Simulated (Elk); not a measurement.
SiO2:

```xyz
6
Lattice="4.2332 0.0000 0.0000 0.0000 4.2332 0.0000 0.0000 0.0000 2.6935" Properties=species:S:1:pos:R:3 pbc="T T T"
Si    0.0000    0.0000    0.0000
Si    2.1166    2.1166    1.3467
O     3.4155    0.8177    1.3467
O     1.2989    1.2989    0.0000
O     0.8177    3.4155    1.3467
O     2.9343    2.9343    0.0000
```

The cell comes from a database or a generator and needn't be the stable form of this composition.

Base run:

```yaml
Program: Elk 11.2.3 (patched build)
Functional: LDA
Potentials_or_basis: APW+lo
rgkmax: 8
k_mesh: 6 × 6 × 10
Occupations: fermi-dirac, width 0.05 eV
Spin: no spin polarisation
```

Its results: band gap on the k mesh 4.98 eV, direct.

Problem. The run is repeated on the same cell with these changes: functional from LDA to TB-mBJ. What comes out?

Solution. Band gap on the k mesh 6.81 eV, direct.

Caveats: some core charge leaks from the spheres; this is a model potential without an energy functional, so only levels have meaning (some runs).

Wall times with 6 atoms in the input: LDA band structure, 62 s; TB-mBJ band structure, 2.8 min. They ran on 8 threads of Intel Xeon Platinum 8488C (Sapphire Rapids). The times give a sense of scale, and aren't a controlled comparison. The hosts were shared with other jobs, which can slow a run.
